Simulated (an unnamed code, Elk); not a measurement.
Files that Elk wrote for CdSe, in atomic units. Level of theory: DFT, PBE, all-electron APW+lo, Dirac cores, scalar-relativistic bands (Elk 11.2.3 with local patches).

```
CELL_PARAMETERS angstrom
0.00000 2.87396 2.87396
2.87396 0.00000 2.87396
2.87396 2.87396 0.00000
ATOMIC_POSITIONS crystal
Cd 0.00000 0.00000 0.00000
Se 0.50000 0.50000 0.50000
```

Structure from Materials Project entry mp-1055 (possibly hypothetical), not relaxed further.

Settings: a Γ-centred 10×10×10 k mesh, Fermi–Dirac smearing of 0.0816 eV, R·Kmax = 8 on the mean sphere radius, lmax = 10, no spin polarisation; the unnamed code's LAPW agrees with Elk's plain run of this crystal in finding no gap (where the two part, Elk's levels and gaps are left out).

LINENGY.OUT

```
Species : 1 (Cd), atom : 1
 APW functions :
  l = 0, energy derivative = 0 :   0.1500000000    
  l = 1, energy derivative = 0 :   0.1500000000    
  l = 2, energy derivative = 0 :   0.1500000000    
  l = 3, energy derivative = 0 :   0.1500000000    
  l = 4, energy derivative = 0 :   0.1500000000    
  l = 5, energy derivative = 0 :   0.1500000000    
  l = 6, energy derivative = 0 :   0.1500000000    
  l = 7, energy derivative = 0 :   0.1500000000    
  l = 8, energy derivative = 0 :   0.1500000000    
  l = 9, energy derivative = 0 :   0.1500000000    
  l = 10, energy derivative = 0 :   0.1500000000    
 local-orbital functions :
  l.o. = 1, l = 0, energy derivative = 0 :   0.1500000000    
  l.o. = 1, l = 0, energy derivative = 1 :   0.1500000000    
  l.o. = 2, l = 1, energy derivative = 0 :   0.1500000000    
  l.o. = 2, l = 1, energy derivative = 1 :   0.1500000000    
  l.o. = 3, l = 2, energy derivative = 0 :   0.1500000000    
  l.o. = 3, l = 2, energy derivative = 1 :   0.1500000000    
  l.o. = 4, l = 1, energy derivative = 0 :   0.1500000000    
  l.o. = 4, l = 1, energy derivative = 0 :   -2.150156663    
  l.o. = 5, l = 2, energy derivative = 0 :   0.1500000000    
  l.o. = 5, l = 2, energy derivative = 0 :  -0.1104047486    
Species : 2 (Se), atom : 1
 APW functions :
  l = 0, energy derivative = 0 :   0.1500000000    
  l = 1, energy derivative = 0 :   0.1500000000    
  l = 2, energy derivative = 0 :   0.1500000000    
  l = 3, energy derivative = 0 :   0.1500000000    
  l = 4, energy derivative = 0 :   0.1500000000    
  l = 5, energy derivative = 0 :   0.1500000000    
  l = 6, energy derivative = 0 :   0.1500000000    
  l = 7, energy derivative = 0 :   0.1500000000    
  l = 8, energy derivative = 0 :   0.1500000000    
  l = 9, energy derivative = 0 :   0.1500000000    
  l = 10, energy derivative = 0 :   0.1500000000    
 local-orbital functions :
  l.o. = 1, l = 0, energy derivative = 0 :   0.1500000000    
  l.o. = 1, l = 0, energy derivative = 1 :   0.1500000000    
  l.o. = 2, l = 1, energy derivative = 0 :   0.1500000000    
  l.o. = 2, l = 1, energy derivative = 1 :   0.1500000000    
  l.o. = 3, l = 2, energy derivative = 0 :   0.1500000000    
  l.o. = 3, l = 2, energy derivative = 1 :   0.1500000000    
  l.o. = 4, l = 2, energy derivative = 0 :   0.1500000000    
  l.o. = 4, l = 2, energy derivative = 0 :   -1.553693541    
  l.o. = 5, l = 0, energy derivative = 0 :   0.1500000000    
  l.o. = 5, l = 0, energy derivative = 0 :  -0.1296571956    
  l.o. = 6, l = 2, energy derivative = 0 :   0.1500000000    
  l.o. = 6, l = 2, energy derivative = 1 :   0.1500000000    
  l.o. = 6, l = 2, energy derivative = 2 :   0.1500000000
```

EVALCORE.OUT

```
Species :    1 (Cd), atom :    1
 n =  1, l =  0, k =  1 :   -973.9191087    
 n =  2, l =  0, k =  1 :   -144.2907921    
 n =  2, l =  1, k =  1 :   -134.3030214    
 n =  2, l =  1, k =  2 :   -127.2297058    
 n =  3, l =  0, k =  1 :   -26.64344084    
 n =  3, l =  1, k =  1 :   -22.64147480    
 n =  3, l =  1, k =  2 :   -21.37818570    
 n =  3, l =  2, k =  2 :   -14.29843780    
 n =  3, l =  2, k =  3 :   -14.04172465    
 n =  4, l =  0, k =  1 :   -3.581168044    
Species :    2 (Se), atom :    1
 n =  1, l =  0, k =  1 :   -459.0071490    
 n =  2, l =  0, k =  1 :   -58.63937549    
 n =  2, l =  1, k =  1 :   -52.56322003    
 n =  2, l =  1, k =  2 :   -51.02852062    
 n =  3, l =  0, k =  1 :   -7.445334862    
 n =  3, l =  1, k =  1 :   -5.367671858    
 n =  3, l =  1, k =  2 :   -5.151878652
```

Problem. The reference level, the Fermi level, lies at 0.16854 Ha. How far below it, in eV, is the 3d5/2 level of the first atom?

Solution. 386.68 eV.

Wall-clock with 2 atoms in the input: unnamed code, 18 s, on one thread (processor not recorded). Time covers all that its run computed. The unnamed code was a development build.
